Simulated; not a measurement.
A 3-atom cell of CaF₂ started from a crystallographic database at its r2SCAN geometry: many-body runs on a coarse mesh, with settings drawn wide and some wrong on purpose. No gap below is converged. Spin-unpolarised throughout; all numbers are computed.

The first input:
```yaml
crystal:
  lattice:
    - [0.0, 2.719592886, 2.719592886]
    - [2.719592886, 0.0, 2.719592886]
    - [2.719592886, 2.719592886, 0.0]
  atoms:
    - { symbol: Ca, position: [0.0, 0.0, 0.0] }
    - { symbol: F, position: [0.25, 0.25, 0.25] }
    - { symbol: F, position: [0.75, 0.75, 0.75] }
kpoints:
  mp_grid: { grid: [4, 4, 4] }
hamiltonian:
  xc: lda
scf:
  occupations: { method: fixed }
gw:
  n_empty_bands: 60
  ecut_chi: 80
  qp_bands: [v1, c1]
  qp_kpoints: band_edges
  screening: { model: godby_needs }
  plasmon_pole_fit_frequency: 5
```

**Question.** How does it end?

**Answer.** It runs. The LDA gap over the mesh, 7.00 eV, becomes 10.40 eV, with 72 bands summed and 59 plane waves in the screening.
```
--- G₀W₀: ω_p = 5.0000 eV, 64 q-points, 60 empty bands' worth ---
    ik  band        ε_KS         Σx   Σc(E_QP)       V_xc       Z   E_QP_lin       E_QP  E_QP is
     0    12      2.7512   -31.5899     5.7824   -24.0145  0.7822     0.9270     0.9584  root
     0    13     10.0116    -6.1633    -3.3842   -11.1890  0.8669    11.6671    11.6531  root
     1    12      2.4860   -31.1463     5.7533   -23.5754  0.7817     0.6359     0.6686  root
     1    13     11.3382    -7.1583    -3.3484   -12.3542  0.8594    13.2047    13.1857  root
     3    12      2.7526   -31.6352     5.7817   -24.0711  0.7819     0.9393     0.9703  root
     3    13     11.4222    -8.2458    -3.5667   -14.3241  0.8496    13.9742    13.9337  root
     4    12      2.5922   -31.3042     5.7536   -23.7552  0.7816     0.7652     0.7970  root
     4    13     11.3819    -7.9999    -3.8134   -14.6491  0.8481    14.2728    14.2175  root
     5    12      2.7946   -31.6728     5.7761   -24.1234  0.7820     0.9907     1.0213  root
     5    13     11.5912    -7.4021    -3.8620   -14.0117  0.8512    14.3902    14.3387  root
     6    12      3.0125   -32.0288     5.8112   -24.4543  0.7823     1.2195     1.2494  root
     6    13     10.9276    -7.9706    -3.6749   -14.3795  0.8496    13.7109    13.6615  root
     7    12      2.9190   -31.8852     5.8121   -24.2994  0.7820     1.1149     1.1454  root
     7    13     11.2671    -8.2178    -3.7303   -14.7440  0.8474    14.1160    14.0629  root
```
The points are ik 0 = (0, 0, 0) (Γ), ik 1 = (0, 0, 1/4), ik 3 = (0, 1/4, 1/4), ik 4 = (0, 1/4, -1/2), ik 5 = (0, 1/4, -1/4), ik 6 = (0, -1/2, -1/2), ik 7 = (1/4, -1/2, -1/4); band 12 is the last filled one.

**Question.** And with these blocks in place of the first input's?
```yaml
hamiltonian:
  xc: hse06
gw:
  n_empty_bands: 15
  ecut_chi: 60
  qp_bands: [v1, c1]
  qp_kpoints: band_edges
  screening: { model: contour_deformation }
```

**Answer.** It runs. The HSE06 gap over the mesh, 9.45 eV, becomes 12.01 eV, with 27 bands summed and 51 plane waves in the screening.
```
--- G₀W₀: contour deformation, 4 samples at zero and on the imaginary axis and 2 off it, 64 q-points, 15 empty bands' worth ---
    ik  band        ε_KS         Σx   Σc(E_QP)       V_xc       Z   E_QP_lin       E_QP  E_QP is
     0    12      1.5651   -31.7299     4.7970   -25.7448  0.8357     0.3666     0.3771  root
     0    13     11.2845    -5.6625    -2.4981    -9.5754  0.9106    12.7068    12.6993  root
     1    12      1.2991   -31.3577     4.7834   -25.3585  0.8350     0.0720     0.0833  root
     1    13     12.6355    -6.4209    -2.4509   -10.4657  0.9055    14.2396    14.2293  root
     3    12      1.5693   -31.7751     4.8033   -25.7967  0.8355     0.3838     0.3941  root
     3    13     12.7861    -7.2946    -2.4811   -11.8487  0.8988    14.8788    14.8592  root
     4    12      1.4138   -31.5159     4.7963   -25.5330  0.8349     0.2166     0.2272  root
     4    13     12.8136    -7.2644    -2.6127   -12.3820  0.8960    15.3498    15.3185  root
     5    12      1.6158   -31.8238     4.8048   -25.8547  0.8355     0.4414     0.4515  root
     5    13     13.0206    -6.7363    -2.6244   -11.7418  0.8987    15.4292    15.4016  root
     6    12      1.8344   -32.1338     4.8267   -26.1601  0.8359     0.6778     0.6874  root
     6    13     12.3287    -7.2229    -2.5498   -12.1910  0.8971    14.7748    14.7469  root
     7    12      1.7372   -31.9968     4.8263   -26.0107  0.8356     0.5675     0.5774  root
     7    13     12.6854    -7.4221    -2.5768   -12.4737  0.8955    15.1904    15.1601  root
```
The points are ik 0 = (0, 0, 0) (Γ), ik 1 = (0, 0, 1/4), ik 3 = (0, 1/4, 1/4), ik 4 = (0, 1/4, -1/2), ik 5 = (0, 1/4, -1/4), ik 6 = (0, -1/2, -1/2), ik 7 = (1/4, -1/2, -1/4); band 12 is the last filled one.

**Question.** And with these blocks in place of the first input's?
```yaml
hamiltonian:
  xc: pbe
gw:
  n_empty_bands: 60
  ecut_chi: 2000
  qp_bands: [v1, c1]
  qp_kpoints: band_edges
  screening: { model: contour_deformation }
```

**Answer.** It is rejected at once.
```
Error: memory limit exceeded: the `pass consumer` phase of `gw bands` needs 5.46 GiB against the run's memory maximum of 3.60 GiB; largest carriers: gw stage rest 4.38 GiB, gw screening matrices 1.00 GiB, consumer's unmodelled tail 0.05 GiB, source scf tables 0.01 GiB, wavefunctions 0.01 GiB; wavefunction blocks cannot be spilled […]
```

**Question.** And with these blocks in place of the first input's?
```yaml
gw:
  n_empty_bands: 90
  ecut_chi: 110
  qp_bands: [v1, c1]
  qp_kpoints: band_edges
  screening: { model: godby_needs }
```

**Answer.** It runs. The LDA gap over the mesh, 7.00 eV, becomes 10.44 eV, with 102 bands summed and 113 plane waves in the screening.
```
--- G₀W₀: ω_p = 28.6809 eV, 64 q-points, 90 empty bands' worth ---
    ik  band        ε_KS         Σx   Σc(E_QP)       V_xc       Z   E_QP_lin       E_QP  E_QP is
     0    12      2.7512   -31.5899     5.6567   -24.0145  0.8089     0.8107     0.8325  root
     0    13     10.0116    -6.1633    -3.4551   -11.1890  0.8882    11.5897    11.5821  root
     1    12      2.4860   -31.1463     5.6188   -23.5754  0.8094     0.5114     0.5339  root
     1    13     11.3382    -7.1583    -3.4076   -12.3542  0.8820    13.1387    13.1265  root
     3    12      2.7526   -31.6352     5.6573   -24.0711  0.8085     0.8253     0.8458  root
     3    13     11.4222    -8.2458    -3.6013   -14.3241  0.8735    13.9214    13.8992  root
     4    12      2.5922   -31.3042     5.6264   -23.7552  0.8081     0.6506     0.6696  root
     4    13     11.3819    -7.9999    -3.8417   -14.6491  0.8721    14.2167    14.1893  root
     5    12      2.7946   -31.6728     5.6559   -24.1234  0.8086     0.8794     0.9011  root
     5    13     11.5912    -7.4021    -3.9008   -14.0117  0.8750    14.3255    14.3000  root
     6    12      3.0125   -32.0288     5.7023   -24.4543  0.8084     1.1203     1.1405  root
     6    13     10.9276    -7.9706    -3.7118   -14.3795  0.8733    13.6505    13.6247  root
     7    12      2.9190   -31.8852     5.6969   -24.2994  0.8085     1.0098     1.0301  root
     7    13     11.2671    -8.2178    -3.7568   -14.7440  0.8716    14.0638    14.0365  root
```
The points are ik 0 = (0, 0, 0) (Γ), ik 1 = (0, 0, 1/4), ik 3 = (0, 1/4, 1/4), ik 4 = (0, 1/4, -1/2), ik 5 = (0, 1/4, -1/4), ik 6 = (0, -1/2, -1/2), ik 7 = (1/4, -1/2, -1/4); band 12 is the last filled one.
